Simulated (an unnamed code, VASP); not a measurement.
One calculation of MgTe, two programs

The input POSCAR:

```
MgTe
1.0
    4.5200000000      0.0000000000      0.0000000000
   -2.2600000000      3.9144348251      0.0000000000
    0.0000000000      0.0000000000      7.3300000000
Te Mg
2 2
Direct
    0.6666666667      0.3333333333      0.8850000000
    0.3333333333      0.6666666667      0.3850000000
    0.6666666667      0.3333333333      0.5000000000
    0.3333333333      0.6666666667      0.0000000000
```

The input INCAR.step1:

```
PREC = Accurate
ENCUT = 520
EDIFF = 1E-5
ISMEAR = -1
SIGMA = 0.05
LREAL = False
LASPH = True
NELM = 60
ALGO = Normal
ISIF = 2
LWAVE = True
LCHARG = False
GGA = PE
```

INCAR.step2

```
PREC = Accurate
ENCUT = 520
EDIFF = 1E-6
ISMEAR = -1
SIGMA = 0.05
LREAL = False
LASPH = True
NELM = 60
ALGO = Normal
ISIF = 2
LWAVE = False
LCHARG = False
GGA = PE
LHFCALC = True
HFSCREEN = 0.3
PRECFOCK = Fast
ISTART = 1
```

Contents of KPOINTS:

```
Automatic mesh
0
Gamma
  4 4 2
```

The input KPOINTS_OPT:

```
path GMKGALHA,LM,KH
8
line-mode
reciprocal
 0.0000000000  0.0000000000  0.0000000000  G
 0.5000000000  0.0000000000  0.0000000000  M

 0.5000000000  0.0000000000  0.0000000000  M
 0.3333333333  0.3333333333  0.0000000000  K

 0.3333333333  0.3333333333  0.0000000000  K
 0.0000000000  0.0000000000  0.0000000000  G

 0.0000000000  0.0000000000  0.0000000000  G
 0.0000000000  0.0000000000  0.5000000000  A

 0.0000000000  0.0000000000  0.5000000000  A
 0.5000000000  0.0000000000  0.5000000000  L

 0.5000000000  0.0000000000  0.5000000000  L
 0.3333333333  0.3333333333  0.5000000000  H

 0.3333333333  0.3333333333  0.5000000000  H
 0.0000000000  0.0000000000  0.5000000000  A

 0.5000000000  0.0000000000  0.5000000000  L
 0.5000000000  0.0000000000  0.0000000000  M

 0.3333333333  0.3333333333  0.0000000000  K
 0.3333333333  0.3333333333  0.5000000000  H
```

The input input.yaml:

```yaml
crystal:
  lattice:
    - [4.52, 0.0, 0.0]
    - [-2.26, 3.9144348251, 0.0]
    - [0.0, 0.0, 7.33]
  atoms:
    - { symbol: Te, position: [0.6666666667, 0.3333333333, 0.885] }
    - { symbol: Te, position: [0.3333333333, 0.6666666667, 0.385] }
    - { symbol: Mg, position: [0.6666666667, 0.3333333333, 0.5] }
    - { symbol: Mg, position: [0.3333333333, 0.6666666667, 0.0] }
hamiltonian:
  xc: { exchange: pbe, correlation: pbe, exx: { coeff: 0.25, omega: 0.3 } }
  pseudopotentials: { kind: paw }
kpoints:
  mp_grid: { grid: [4, 4, 2] }
  band_path:
    path:
      - [[0.0, 0.0, 0.0], [0.5, 0.0, 0.0], [0.3333333333, 0.3333333333, 0.0], [0.0, 0.0, 0.0], [0.0, 0.0, 0.5], [0.5, 0.0, 0.5], [0.3333333333, 0.3333333333, 0.5], [0.0, 0.0, 0.5]]
      - [[0.5, 0.0, 0.5], [0.5, 0.0, 0.0]]
      - [[0.3333333333, 0.3333333333, 0.0], [0.3333333333, 0.3333333333, 0.5]]
    npoints: 4
scf:
  occupations: { method: fermi_dirac, width: 0.05 }
  n_extra_bands: 10
output:
  forces: true
  stress: true
  eigenvalues: true
  fatbands: false
  write_density: true
  write_potential: true
  elf: true
  volumetric_format: npy
```

Alike in both runs: task band structure; functional HSE03; k mesh 4 × 4 × 2; occupations fermi-dirac, width 0.05 eV; no spin polarisation.

|  | VASP | unnamed code |
| --- | --- | --- |
| version | VASP 6.6.1 | unnamed code |
| potentials or method | VASP PAW PBE potentials, release 64 (Te, Mg) | unnamed-code PAW |
| plane-wave cutoff (eV) | 520 | 420 |
| valence electrons in the cell | 16 | 52 |

```tsv
	VASP	unnamed code	unnamed code less VASP
gap on the k mesh at the Fermi level (eV)	3.13	3.25	+0.119
least direct gap on the mesh (eV)	3.13	3.25	+0.119
gap along the band path (eV)	3.13	3.25	+0.119
pressure (GPa)	1.7	1.8	+0.15
largest component of the traceless stress (GPa)	1.00	1.01	+0.007
rms of the force components (eV/Å)	0.136	0.136	-0.0001
```

Atom by atom the forces differ by 0.000 eV/Å (rms over components). With one functional, cell and mesh, what is left measures potentials, basis and numerics. The two sets of potentials don't hold the same shells in valence.

Caveats: the k mesh is coarse (spacing up to 0.43 Å⁻¹), so the values aren't converged, least of all with exact exchange; spin-orbit coupling is left out, which moves the levels of the heavy elements; the PAW data sets were made with another functional, which shifts forces and pressure a little (VASP); the PAW data sets come from PBE, with cores solved anew for the run's functional, which leaves a small shift of forces and pressure (unnamed code); the thresholds are loose for stress (unnamed code).

How long it took:

- unnamed code: 33 s of wall time on 1 NVIDIA H100 GPU, with 2 threads of an AMD EPYC 7R13 (Zen 3).

Each run was timed once on a shared host, so it is rough. A run may also have computed things that aren't shown. The unnamed code was a development build. These times show the scale of the cost.
